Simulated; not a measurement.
A crystal relaxed with r2SCAN in a plane-wave code has space group C2/c (No. 15) and a = 6.552 Å, b = 11.375 Å, c = 6.934 Å, β = 91.0°.

| atom | site | x | y | z |
| --- | --- | --- | --- | --- |
| K | 8f | 0.5232 | 0.1569 | 0.0030 |
| Zr | 4e | 0.5000 | 0.4528 | 0.2500 |
| Xx | 8f | 0.4614 | 0.4004 | 0.5455 |
| Xx | 8f | 0.6910 | 0.3068 | 0.2793 |
| Xx | 8f | 0.7911 | 0.4852 | 0.7154 |

The r2SCAN gap is indirect, 6.42 eV (k = (0.479, 0.479, 0.292) to Γ), below the direct gap of 6.45 eV at Y. The lowest empty level at Y lies only 32 meV higher, so the place of the conduction bottom isn't settled. With HSE06 the valence top lies at k = (0.479, 0.479, 0.292) and the conduction bottom at Γ, 8.00 eV higher; the smallest vertical gap, at Y, is 8.04 eV. The lowest empty level at Y lies only 37 meV higher, so the place of the conduction bottom isn't settled. With PBE0 the valence top lies at k = (0.479, 0.479, 0.292) and the conduction bottom at Γ, 8.79 eV higher; the smallest vertical gap, at Y, is 8.83 eV. The lowest empty level at Y lies only 38 meV higher, so the place of the conduction bottom isn't settled. Meshes: r2SCAN 4×4×4, HSE06 4×4×2, PBE0 4×4×2. r2SCAN's ε∞ is 2.3, 2.2 and 2.3 along x, y and z.

Q: Which element is Xx?
A. F
B. I
C. H
D. Cl

A: A. Xx is F: an 18-atom cell of K2ZrF6 (C2/c) from a materials database. Around K lie 10 F at 2.68–3.16 Å; around Zr lie 8 F at 2.05–2.20 Å; around F lie 2 Zr at 2.15–2.20 Å and 2 K at 2.79–2.95 Å; around F lie 1 Zr at 2.09 Å and 4 K at 2.68–2.78 Å; around F lie 1 Zr at 2.05 Å and 4 K at 2.68–3.16 Å.

Calculated for a static, non-magnetic cell.

Spin-orbit coupling is left out.

Where an edge lies off the special points, it is a point of the mesh or the k point where a search put PBE's edge or least direct gap, reused for the other functionals, whose own edges may lie a little apart.

Coordinates of k points refer to the reciprocal vectors of the primitive cell of the runs.

The meshes of the hybrids are coarse, so their gaps aren't converged to the digits shown.

For a response run the program warns that the ground state's bands aren't all converged, so ε∞ carries an extra error.

Run times: 7 timed runs behind this (inputs of 18 atoms) took 3.8 to 47 s of wall time each (median 20 s), on one NVIDIA H100 GPU, with 4 threads of AMD EPYC 7R13 (Zen 3). For example: r2SCAN single point, 3.8 s; PBE band structure, 4.4 s; r2SCAN relaxation, 11 s; PBE relaxation, 20 s; HSE06 single point, 43 s; PBE0 single point, 47 s. Each time covers all that its run computed. The hosts were shared, and the program was a development build.
